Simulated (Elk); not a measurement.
# Li2S under changes of volume

One of the cells (15.344 Å³/atom); the others are scaled copies at fixed shape and fractional positions:

```xyz
3
Lattice="0.0000 2.8445 2.8445 2.8445 0.0000 2.8445 2.8445 2.8445 0.0000" Properties=species:S:1:pos:R:3 pbc="T T T"
S     0.0000    0.0000    0.0000
Li    4.2668    4.2668    4.2668
Li    1.4223    1.4223    1.4223
```

| Property | Result |
| --- | --- |
| Program | Elk 11.2.3 (patched build) |
| Functional | PBEsol |
| Potentials or basis | APW+lo converged |
| rgkmax | 10 |
| k mesh | 8 × 8 × 8 |
| Occupations | fermi-dirac, width 0.05 eV |
| Spin | no spin polarisation |

```csv
volume (Å³/atom),energy over the lowest point (meV/atom),gap on the mesh (eV)
14.423,3.81,3.17
14.730,0.99,3.19
15.037,0.00,3.20
15.344,0.67,3.22
15.650,?,?
15.957,6.37,3.24
16.264,11.14,3.25
```

What does the run at 15.650 Å³/atom give?

Energy over the lowest point 2.84 meV/atom; gap on the mesh 3.23 eV.

Worked out: A Birch-Murnaghan fit of order 3 (a polynomial in V^(-2/3)) to the other rows has its minimum at 15.06 Å³/atom with B0 = V·E''(V) = 42 GPa and B' = 3.8. It gives 2.84 meV/atom at 15.650 Å³/atom, against the run's 2.84. A straight line through the other rows of the gap, of slope 0.657 eV per unit of ln V, gives 3.23 eV, against the run's 3.23.

Energies are extrapolated to zero smearing.

A mesh can miss the band edges.

Timing: 7 timed runs behind this (PBEsol equation of state; inputs of 3 atoms) took 33 to 38 s of wall time each (median 37 s), on 8 threads of Arm Neoverse V2. Launch command: `OMP_NUM_THREADS=8 elk`. The hosts were shared with other jobs.
